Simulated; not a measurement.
# Ta2C: substituted relatives, part 2 of 4

The structure type of Ta2C is kept and its elements are changed: Ta → Nb; Ta → Mo. Wanted are volume, gap and formation energy of each.

DFT PBEsol, scalar-relativistic, plane waves, PAW.

### 5 Relaxing cell and atoms (Nb2C)

input.yaml

```yaml
crystal:
  lattice:
    - [3.1065968884, 0.0, 0.0]
    - [-1.5532984442, 2.6903918246, 0.0]
    - [0.0, 0.0, 4.9373346638]
  atoms:
    - { symbol: Nb, position: [0.3333333333, 0.6666666667, 0.2518747905] }
    - { symbol: Nb, position: [0.6666666667, 0.3333333333, 0.7481252095] }
    - { symbol: C, position: [0.0, 0.0, 0.0] }
basis:
  ecutwfc: 420
kpoints:
  mp_grid: { grid: [18, 18, 8] }
hamiltonian:
  xc: pbesol
scf:
  occupations: { method: gaussian, width: 0.1 }
output:
  forces: true
  stress: true
  eigenvalues: true
relax:
  adjacent_minimum: "off"
  f_tol: 0.01
  max_steps: 60
  cell: { stress_tol: 0.1 }
```

Command:

```
$ dft run input.yaml --threads 1 --pin off --max-ram 2560MiB --backend cpu --events-out ev --progress --plain --runs-dir out
```

Log:

```text
Warning: RAYON_NUM_THREADS=1 ignored (pool sized by the plan → 1); use --threads N
Engine: dft, aarch64-unknown-linux-gnu
Pseudopotentials: kind: paw
Pseudopotential: Nb, paw, valence charge 13, recommended cutoff 420 eV (normal), Nb.paw
Pseudopotential: C, paw, valence charge 4, recommended cutoff 420 eV (normal), C.paw
Functional definition: PBEsol
  exchange = pbesol_x
  correlation = pbesol_c
Crystal: 3 atoms, lattice volume = 41.266 Å³
Basis set: ecut = 420 eV, 809 PW (Γ), exchange–correlation on 48×48×72 points (8 copies of the dense FFT grid, shifted against one another)
Bands: 19, of which v1, the nominal top of the filled ones, is band 15 counted from 1 (14 counted from 0)
Symmetry: 12 space group operations
Space group: P-3m1 (ITA 164), of the structure as read, at distance tolerance 3.5e-5 Å
k-points: 266 of 2592
Non-local potential: Nb, projectors of the file, l = 0: 3, l = 1: 2, l = 2: 2, l = 3: 1
Non-local potential: C, projectors of the file, l = 0: 2, l = 1: 2, l = 2: 1
PAW form: soft (Blöchl's): semilocal exchange-correlation on the pseudo side does not see the compensation charge
PAW frozen core: Nb, regenerated for the run's functional, and the local potential with it (the file was generated under x = pbe(κ = 0.804, μ = 0.2195149727645171), c = pbe(β = 0.06672455060314922))
PAW frozen core: C, regenerated for the run's functional, and the local potential with it (the file was generated under x = pbe(κ = 0.804, μ = 0.2195149727645171), c = pbe(β = 0.06672455060314922))
PAW one-centre angular grid: Nb, 590 points (default); XC on 64 Gauss nodes
PAW one-centre angular grid: C, 110 points (default); XC on 64 Gauss nodes
Initial density: superposition of atomic densities (neutral atoms: chi_scale 0, normalization atom), corrected by the library's trained network
Initial wavefunctions: pseudopotential atomic-orbital guess
Functional: x = pbesol(κ = 0.804, μ = 0.12345679012345678), c = pbesol(β = 0.046)
SCF iter   1: F=—  HF=-9239.229493 eV  |F-HF|=—  |Δ(HF+E_count)|=         —  Δρ=7.57e-3  dr2=2.82e-2  ethr=1.77e-3  ⟨swp⟩=5.1  Hψ=22450  notcnv=0
preconditioner: auto → Kerker (q_TF=auto, 2.587 Å⁻¹)  [metal: Δε(μ)=0.005 eV  Ē_g=6.323 eV  σ=0.100 eV  W_gap=0.03  n_scr=10 (ndim 8)  ℏωp=21.6 eV  f_vac=0.000  D(μ)=1.28/eV (n_scr^D=8)]
SCF iter   2: F=—  HF=-9239.223641 eV  |F-HF|=—  |Δ(HF+E_count)|=   5.85e-3  Δρ=4.28e-3  dr2=9.50e-3  ethr=9.41e-5  ⟨swp⟩=1.1  Hψ=7229  notcnv=0
SCF iter   3: F=—  HF=-9239.221003 eV  |F-HF|=—  |Δ(HF+E_count)|=   2.64e-3  Δρ=4.71e-4  dr2=1.26e-4  ethr=3.17e-5  ⟨swp⟩=2.4  Hψ=7087  notcnv=0
SCF iter   4: F=—  HF=-9239.220971 eV  |F-HF|=—  |Δ(HF+E_count)|=   3.20e-5  Δρ=9.29e-5  dr2=2.86e-6  ethr=4.18e-7  ⟨swp⟩=2.0  Hψ=6569  notcnv=0
SCF iter   5: F=—  HF=-9239.220966 eV  |F-HF|=—  |Δ(HF+E_count)|=   4.92e-6  Δρ=1.76e-5  dr2=9.84e-8  ethr=9.53e-9  ⟨swp⟩=2.1  Hψ=6814  notcnv=0
SCF iter   6: F=-9239.220966 eV  HF=-9239.220966 eV  |F-HF|=4.95e-10  |Δ(HF+E_count)|=   1.55e-8  Δρ=3.17e-6  dr2=2.88e-9  ethr=3.28e-10  ⟨swp⟩=2.7  Hψ=18220  notcnv=0
SCF 1 converged in 6 iterations: F = -9239.220966 eV  dr2 = 2.88e-9
relax step   1: F+E_penalty+E_count = -9239.22096633 eV  Δ(F+E_penalty+E_count) = +0.000e0 eV  max|allowed force component| = 2.261e-1 eV/Å  Δτ_max = 0.0000 Å  P = +0.435 GPa  Ω = 41.266 Å³  (6 SCF iters, dr2 threshold 1.00e-7 eV, accepted)
Crystal: 3 atoms, lattice volume = 42.586 Å³
Basis set: ecut = 420 eV, 833 PW (Γ), exchange–correlation on 48×48×72 points (8 copies of the dense FFT grid, shifted against one another)
Initial density: handed on by an earlier stage of this run
Initial wavefunctions: those handed on with the density
iter 1 solved again at ethr=6.68e-5 eV; its pass at ethr=3.10e-3 eV (dr2=2.01e-2 eV) is discarded
SCF iter   1: F=—  HF=-9239.184657 eV  |F-HF|=—  |Δ(HF+E_count)|=         —  Δρ=6.30e-3  dr2=1.95e-2  ethr=6.68e-5  ⟨swp⟩=1.0  Hψ=31714  notcnv=0
preconditioner: auto → Kerker (q_TF=auto, 2.574 Å⁻¹)  [metal: Δε(μ)=0.002 eV  Ē_g=6.250 eV  σ=0.100 eV  W_gap=0.01  n_scr=10 (ndim 8)  ℏωp=21.3 eV  f_vac=0.000  D(μ)=1.53/eV (n_scr^D=10)]
SCF iter   2: F=—  HF=-9239.182990 eV  |F-HF|=—  |Δ(HF+E_count)|=   1.67e-3  Δρ=3.70e-3  dr2=7.54e-3  ethr=6.52e-5  ⟨swp⟩=1.1  Hψ=5078  notcnv=0
SCF iter   3: F=—  HF=-9239.181792 eV  |F-HF|=—  |Δ(HF+E_count)|=   1.20e-3  Δρ=4.37e-4  dr2=1.89e-4  ethr=2.51e-5  ⟨swp⟩=2.0  Hψ=6161  notcnv=0
SCF iter   4: F=—  HF=-9239.181744 eV  |F-HF|=—  |Δ(HF+E_count)|=   4.77e-5  Δρ=1.42e-4  dr2=8.08e-6  ethr=6.30e-7  ⟨swp⟩=2.0  Hψ=6574  notcnv=0
SCF iter   5: F=—  HF=-9239.181742 eV  |F-HF|=—  |Δ(HF+E_count)|=   1.71e-6  Δρ=2.59e-5  dr2=3.26e-7  ethr=2.69e-8  ⟨swp⟩=2.0  Hψ=6414  notcnv=0
SCF iter   6: F=-9239.181742 eV  HF=-9239.181742 eV  |F-HF|=6.68e-9  |Δ(HF+E_count)|=   8.24e-8  Δρ=5.22e-6  dr2=1.42e-8  ethr=1.00e-9  ⟨swp⟩=5.1  Hψ=21031  notcnv=0
SCF 2 converged in 6 iterations: F = -9239.181742 eV  dr2 = 1.42e-8
relax step   2: F+E_penalty+E_count = -9239.18174205 eV  Δ(F+E_penalty+E_count) = +3.922e-2 eV  max|allowed force component| = 6.639e-1 eV/Å  Δτ_max = 0.0453 Å  P = -3.857 GPa  Ω = 42.586 Å³  energy of the carried Pulay correction = -1.099e-3 eV  (6 SCF iters, dr2 threshold 3.00e-7 eV, rejected (line search))
Crystal: 3 atoms, lattice volume = 41.448 Å³
iter 1 solved again at ethr=2.87e-5 eV; its pass at ethr=3.10e-3 eV (dr2=8.60e-3 eV) is discarded
SCF iter   1: F=—  HF=-9239.224585 eV  |F-HF|=—  |Δ(HF+E_count)|=         —  Δρ=4.76e-3  dr2=8.99e-3  ethr=2.87e-5  ⟨swp⟩=1.0  Hψ=31173  notcnv=0
preconditioner: auto → Kerker (q_TF=auto, 2.585 Å⁻¹)  [metal: Δε(μ)=0.005 eV  Ē_g=6.302 eV  σ=0.100 eV  W_gap=0.03  n_scr=10 (ndim 8)  ℏωp=21.6 eV  f_vac=0.000  D(μ)=1.37/eV (n_scr^D=8)]
SCF iter   2: F=—  HF=-9239.223848 eV  |F-HF|=—  |Δ(HF+E_count)|=   7.37e-4  Δρ=2.84e-3  dr2=3.72e-3  ethr=2.87e-5  ⟨swp⟩=1.0  Hψ=5058  notcnv=0
SCF iter   3: F=—  HF=-9239.223222 eV  |F-HF|=—  |Δ(HF+E_count)|=   6.26e-4  Δρ=3.06e-4  dr2=7.27e-5  ethr=1.24e-5  ⟨swp⟩=2.0  Hψ=6038  notcnv=0
SCF iter   4: F=—  HF=-9239.223200 eV  |F-HF|=—  |Δ(HF+E_count)|=   2.22e-5  Δρ=1.05e-4  dr2=4.25e-6  ethr=2.42e-7  ⟨swp⟩=2.0  Hψ=6609  notcnv=0
SCF iter   5: F=—  HF=-9239.223199 eV  |F-HF|=—  |Δ(HF+E_count)|=   6.08e-7  Δρ=1.91e-5  dr2=1.67e-7  ethr=1.42e-8  ⟨swp⟩=2.0  Hψ=6485  notcnv=0
SCF iter   6: F=—  HF=-9239.223200 eV  |F-HF|=—  |Δ(HF+E_count)|=   3.58e-7  Δρ=3.64e-6  dr2=6.67e-9  ethr=5.55e-10  ⟨swp⟩=2.0  Hψ=6619  notcnv=0
SCF iter   7: F=—  HF=-9239.223200 eV  |F-HF|=—  |Δ(HF+E_count)|=   1.97e-9  Δρ=8.16e-7  dr2=2.41e-10  ethr=2.22e-11  ⟨swp⟩=2.2  Hψ=7136  notcnv=0
SCF iter   8: F=-9239.223200 eV  HF=-9239.223200 eV  |F-HF|=3.64e-12  |Δ(HF+E_count)|=  4.73e-11  Δρ=1.26e-7  dr2=6.84e-12  ethr=1.00e-12  ⟨swp⟩=4.0  Hψ=16709  notcnv=0
the search or the solves at the SCF's close seem to have found levels that the self-consistency loop had missed (the run counts 1). By its estimate they hold under 1e-12 electrons; where the run keeps them, the occupations were computed again with them
SCF 3 converged in 8 iterations: F = -9239.223200 eV  dr2 = 6.84e-12
relax step   3: F+E_penalty+E_count = -9239.22319963 eV  Δ(F+E_penalty+E_count) = -2.233e-3 eV  max|allowed force component| = 2.064e-2 eV/Å  Δτ_max = 0.0104 Å  P = +0.050 GPa  Ω = 41.448 Å³  energy of the carried Pulay correction = -1.539e-4 eV  (8 SCF iters, accepted)
Crystal: 3 atoms, lattice volume = 41.453 Å³
iter 1 solved again at ethr=8.04e-8 eV; its pass at ethr=3.10e-3 eV (dr2=2.41e-5 eV) is discarded
SCF iter   1: F=—  HF=-9239.223220 eV  |F-HF|=—  |Δ(HF+E_count)|=         —  Δρ=1.82e-4  dr2=2.17e-5  ethr=8.04e-8  ⟨swp⟩=2.9  Hψ=29986  notcnv=0
preconditioner: auto → Kerker (q_TF=auto, 2.585 Å⁻¹)  [metal: Δε(μ)=0.008 eV  Ē_g=6.307 eV  σ=0.100 eV  W_gap=0.04  n_scr=10 (ndim 8)  ℏωp=21.6 eV  f_vac=0.000  D(μ)=1.44/eV (n_scr^D=8)]
SCF iter   2: F=—  HF=-9239.223213 eV  |F-HF|=—  |Δ(HF+E_count)|=   7.77e-6  Δρ=8.51e-5  dr2=5.19e-6  ethr=7.25e-8  ⟨swp⟩=2.0  Hψ=5964  notcnv=0
SCF iter   3: F=—  HF=-9239.223212 eV  |F-HF|=—  |Δ(HF+E_count)|=   1.00e-6  Δρ=1.65e-5  dr2=2.48e-7  ethr=1.73e-8  ⟨swp⟩=2.0  Hψ=6176  notcnv=0
iter 4 did not close the SCF: its close was put off for the readings that it lacked (scf_convergence_deferred on its scf_iter line)
SCF iter   4: F=-9239.223211 eV  HF=-9239.223211 eV  |F-HF|=3.62e-9  |Δ(HF+E_count)|=   6.94e-8  Δρ=3.22e-6  dr2=5.58e-9  ethr=8.27e-10  ⟨swp⟩=2.0  Hψ=6599  notcnv=0
iter 5 did not close the SCF: its close was put off for the readings that it lacked (scf_convergence_deferred on its scf_iter line)
SCF iter   5: F=-9239.223211 eV  HF=-9239.223211 eV  |F-HF|=1.40e-10  |Δ(HF+E_count)|=   2.01e-9  Δρ=7.29e-7  dr2=2.62e-10  ethr=1.86e-11  ⟨swp⟩=2.0  Hψ=6841  notcnv=0
SCF iter   6: F=-9239.223211 eV  HF=-9239.223211 eV  |F-HF|=9.09e-12  |Δ(HF+E_count)|=  6.73e-11  Δρ=1.38e-7  dr2=9.32e-12  ethr=1.00e-12  ⟨swp⟩=1.7  Hψ=13416  notcnv=0
SCF 4 converged in 6 iterations: F = -9239.223211 eV  dr2 = 9.32e-12
relax step   4: F+E_penalty+E_count = -9239.22321146 eV  Δ(F+E_penalty+E_count) = -1.184e-5 eV  max|allowed force component| = 2.119e-3 eV/Å  Δτ_max = 0.0008 Å  P = -0.042 GPa  Ω = 41.453 Å³  energy of the carried Pulay correction = -1.581e-4 eV  (6 SCF iters, dr2 threshold 2.66e-8 eV, accepted)
Initial wavefunctions: pseudopotential atomic-orbital guess (no wavefunctions were taken with the density)
iter 1 solved again at ethr=2.25e-7 eV; its pass at ethr=3.10e-3 eV (dr2=6.74e-5 eV) is discarded
SCF iter   1: F=—  HF=-9239.223378 eV  |F-HF|=—  |Δ(HF+E_count)|=         —  Δρ=1.59e-5  dr2=1.15e-8  ethr=2.25e-7  ⟨swp⟩=3.0  Hψ=34151  notcnv=0
eigensolver tolerance schedule: the retry pair's looser diagonalisation over-reported the residual by 5837.11 of it (diagonalisation noise at 0.73 of the residual, at the tolerance the schedule requests for it); recorded, not acted on — ethr = c·dr2/N_el stays at c = 1.0e-1
preconditioner: auto → Kerker (q_TF=auto, 2.585 Å⁻¹)  [metal: Δε(μ)=0.007 eV  Ē_g=6.308 eV  σ=0.100 eV  W_gap=0.04  n_scr=10 (ndim 8)  ℏωp=21.6 eV  f_vac=0.000  D(μ)=1.44/eV (n_scr^D=8)]
SCF iter   2: F=—  HF=-9239.223373 eV  |F-HF|=—  |Δ(HF+E_count)|=   4.05e-6  Δρ=8.62e-6  dr2=4.20e-9  ethr=3.85e-11  ⟨swp⟩=2.4  Hψ=9263  notcnv=0
SCF iter   3: F=—  HF=-9239.223373 eV  |F-HF|=—  |Δ(HF+E_count)|=   3.46e-9  Δρ=1.18e-6  dr2=7.80e-10  ethr=1.40e-11  ⟨swp⟩=2.1  Hψ=7231  notcnv=0
SCF iter   4: F=—  HF=-9239.223373 eV  |F-HF|=—  |Δ(HF+E_count)|=  1.33e-10  Δρ=5.36e-7  dr2=1.55e-10  ethr=2.60e-12  ⟨swp⟩=2.0  Hψ=6106  notcnv=0
iter 5 did not close the SCF: its close was put off for the readings that it lacked (scf_convergence_deferred on its scf_iter line)
SCF iter   5: F=-9239.223373 eV  HF=-9239.223373 eV  |F-HF|=1.82e-12  |Δ(HF+E_count)|=  2.55e-11  Δρ=4.92e-8  dr2=9.87e-13  ethr=1.00e-12  ⟨swp⟩=2.0  Hψ=6134  notcnv=0
SCF iter   6: F=-9239.223373 eV  HF=-9239.223373 eV  |F-HF|=1.82e-12  |Δ(HF+E_count)|=  1.82e-12  Δρ=6.67e-9  dr2=3.72e-14  ethr=1.00e-12  ⟨swp⟩=2.0  Hψ=13113  notcnv=0
SCF 5 converged in 6 iterations: F = -9239.223373 eV  dr2 = 3.72e-14
relax step   5: F+E_penalty+E_count = -9239.22337349 eV  Δ(F+E_penalty+E_count) = -1.620e-4 eV  max|allowed force component| = 2.146e-3 eV/Å  Δτ_max = 0.0000 Å  P = -0.037 GPa  Ω = 41.453 Å³  stress off target by 4.46e-2 GPa  SCF on the basis re-selected at this cell (its energy is not comparable with the rows above)  (6 SCF iters)
basis re-selected at this cell: Δ(F+E_penalty+E_count) = -1.620e-4 eV, ΔP = +0.005 GPa vs the last step (what re-selecting the basis moved, of the pressure what is left beyond the Pulay correction that the steps carried, after the strain that the cell walked since its last selection, with what the two solves' SCF thresholds leave and, on support functions, any second-order correction that the steps lacked; it is no measure of the basis error at this ecutwfc). This SCF's stress stands 4.46e-2 GPa from its target on what of the cell is left free (relax.cell.stress_tol is 1.00e-1 GPa) and its largest allowed force component is 2.15e-3 eV/Å (relax.f_tol is 1.00e-2 eV/Å): within both
SCF converged after 6 iterations
Free energy (F): -9239.223373 eV
Harris-Foulkes:  -9239.223373 eV  (|F-HF|=1.82e-12)
Internal energy: -9239.216162 eV  (E = F + TS)
E sigma→0 (E₀):  -9239.219768 eV
Entropy (-TS):   -0.007211 eV (-2.404 meV/atom)
Fermi energy:    17.299379 eV
--- Per-component energies (eV) ---
  E_band       = -124.466457
  E_kinetic    = 878.585022
  E_local      = -1490.654347  (includes V_loc(G=0)·N_el)
  E_nonlocal   = 265.852101
  E_hartree    = 465.168283
  E_xc         = -398.219923
  E_vxc        = -486.350870  (∫ρ·V_xc dr)
  E_paw        = -6129.218590  (= ΣΔE_a)
  E_vpaw       = -222.234946  (= ΣTr[D̂ρ^β])
  E_aug_tail   = 0.000013  (compensation charges beyond the density's cutoff)
  E_ewald      = -2831.127239
  E_core_change = 0.398518  (= ΣΔE_core)
  E_smearing   = -0.007211  (= −TS)
  E_closure    = 0.000000  (closes the sum)
  Σ components = -9239.223373   (vs F -9239.223373, Δ=0.00e0)
--- Forces (eV/Å), atoms counted from 1 ---
  atom   1  Nb     0.00000000    -0.00000000    -0.00214601
  atom   2  Nb     0.00000000     0.00000000     0.00214601
  atom   3  C      0.00000000     0.00000000     0.00000000
  max |Σ_I F_I| component: 5.55e-17 eV/Å
--- Stress (GPa, compression-positive) ---
       -0.044625      -0.000000      -0.000000
        0.000000      -0.044625      -0.000000
        0.000000      -0.000000      -0.021870
  P = ⅓ Tr σ = -0.0370 GPa (-0.370 kbar)
--- Band table (eV; the first three rows and the last of 266) ---
  k-point 0: bands = ["-37.4341", "-37.2791", "-14.0517", "-13.2123", "-13.2123", "-13.0870", "-13.0870", "-13.0081", "5.6323", "11.4502", "13.8713", "13.8713", "15.4417", "17.1958", "17.6319", "17.6319", "18.1484", "18.1484", "19.3743"]
  k-point 1: bands = ["-37.4283", "-37.2850", "-14.0152", "-13.2076", "-13.2076", "-13.0918", "-13.0918", "-13.0498", "5.6822", "11.4028", "13.8343", "13.8343", "15.4637", "17.0537", "17.5013", "17.5013", "18.2979", "18.2979", "19.5697"]
  k-point 2: bands = ["-37.4119", "-37.3019", "-13.9110", "-13.1941", "-13.1941", "-13.1667", "-13.1055", "-13.1055", "5.8070", "11.2792", "13.7510", "13.7510", "15.5446", "16.7445", "17.2376", "17.2376", "18.7391", "18.7391", "19.9448"]
  k-point 265: bands = ["-37.2618", "-37.2618", "-13.8241", "-13.8241", "-13.7059", "-13.6238", "-13.1798", "-13.1798", "6.8134", "12.3108", "12.3108", "13.6136", "15.9817", "16.5288", "16.5288", "18.2862", "19.4006", "19.4006", "21.9331"]
--- Relaxed structure (4 steps of the walk, 3 accepted, 1 SCFs on fresh bases) ---
  F+E_penalty+E_count = -9239.22337349 eV   max|allowed force component| = 2.146e-3 eV/Å   (the final SCF, on the basis selected at the relaxed cell)
  cell:  # Å, volume = 41.4533 Å³
    - [3.1107399414906722, -4.617034499941027e-33, 1.273289669319155e-18]
    - [-1.5553699707453361, 2.693979813897841, -6.366448346595776e-19]
    - [2.0236475626903706e-18, 7.337882995358744e-34, 4.946535471168352]
  atoms:
    - { symbol: Nb, position: [0.33333333333333326, 0.6666666666666665, 0.2499382870907034] }
    - { symbol: Nb, position: [0.6666666666666665, 0.33333333333333326, 0.7500617129092968] }
    - { symbol: C, position: [5.299440411083381e-35, 1.9884855997878163e-35, 2.3182538441796384e-69] }
```

Wall time 52 s (1 thread of Arm Neoverse V2, shared host); peak memory 0.46 GiB.

The steps of the relaxation:

```csv
step,E - E(step 1) (eV/cell),largest force component (eV/Å),pressure (GPa),volume (Å³)
1,0.0000,0.2261,0.44,41.27
2,0.0392,0.6639,-3.86,42.59
3,-0.0022,0.0206,0.05,41.45
4,-0.0022,0.0021,-0.04,41.45
5,-0.0024,0.0021,-0.04,41.45
```

Step 1 is the start. Step 5 repeats the geometry before it on a plane-wave basis chosen anew for that cell, so its energy need not be comparable with the rows above. Step 2 was tried and not accepted.

|  | before | after | change |
| --- | --- | --- | --- |
| a (Å) | 3.107 | 3.111 | +0.1 % |
| b (Å) | 3.107 | 3.111 | +0.1 % |
| c (Å) | 4.937 | 4.947 | +0.2 % |
| volume (Å³/atom) | 13.76 | 13.82 | +0.5 % |
| shortest distance (Å) | 2.183 | 2.180 | -0.1 % |
| space group (0.01 Å) | P-3m1 | P-3m1 | same |

The run keeps the 12 symmetry operations of the start, so it could not have lowered the symmetry.

### 6 Ta → Mo: the starting cell

Mo2C starts from the relaxed positions of Ta2C, with all lengths scaled by 0.948, a guess from tabulated radii.

### 7 A first look at the start (Mo2C)

input.yaml

```yaml
crystal:
  lattice:
    - [2.9328361468, 0.0, 0.0]
    - [-1.4664180734, 2.5399106083, 0.0]
    - [0.0, 0.0, 4.6627851653]
  atoms:
    - { symbol: Mo, position: [0.3333333333, 0.6666666667, 0.2528761941] }
    - { symbol: Mo, position: [0.6666666667, 0.3333333333, 0.7471238059] }
    - { symbol: C, position: [0.0, 0.0, 0.0] }
basis:
  ecutwfc: 420
kpoints:
  mp_grid: { grid: [6, 6, 4] }
hamiltonian:
  xc: pbesol
scf:
  occupations: { method: gaussian, width: 0.1 }
output:
  forces: true
  stress: true
  eigenvalues: true
```

Command:

```
$ dft run input.yaml --threads 1 --pin off --max-ram 2560MiB --backend cpu --events-out ev --progress --plain --runs-dir out
```

Log (excerpt; [...] marks lines left out):

```text
Warning: RAYON_NUM_THREADS=1 ignored (pool sized by the plan → 1); use --threads N
[...]
[... 1 set-up line as earlier in the session ...]
Pseudopotential: Mo, paw, valence charge 14, recommended cutoff 420 eV (normal), Mo.paw
[... 2 set-up lines as earlier in the session ...]
[...]
Crystal: 3 atoms, lattice volume = 34.734 Å³
[...]
--- Stress (GPa, compression-positive) ---
       24.155916       0.000000       0.000000
        0.000000      24.155916       0.000000
       -0.000000       0.000000      10.352617
  P = ⅓ Tr σ = 19.5548 GPa (195.548 kbar)
--- Band table (eV; the first three rows and the last of 24) ---
  k-point 0: bands = ["-39.8928", "-39.6970", "-14.6239", "-13.6504", "-13.6504", "-13.5024", "-13.5024", "-13.4038", "8.1303", "13.7973", "16.4179", "16.4179", "18.8701", "19.7288", "20.1661", "20.1661", "20.7178", "20.7178", "22.0979", "22.0979"]
[...]
```

Wall time 1 s (1 thread of Arm Neoverse V2, shared host); peak memory 0.28 GiB.

The probe gives pressure 19.6 GPa, largest force 0.28 eV/Å, gap on this mesh none (metal). Stress or forces are large, so a loose relaxation on a coarse mesh comes first.

(Part 2 of 4 ends here.)
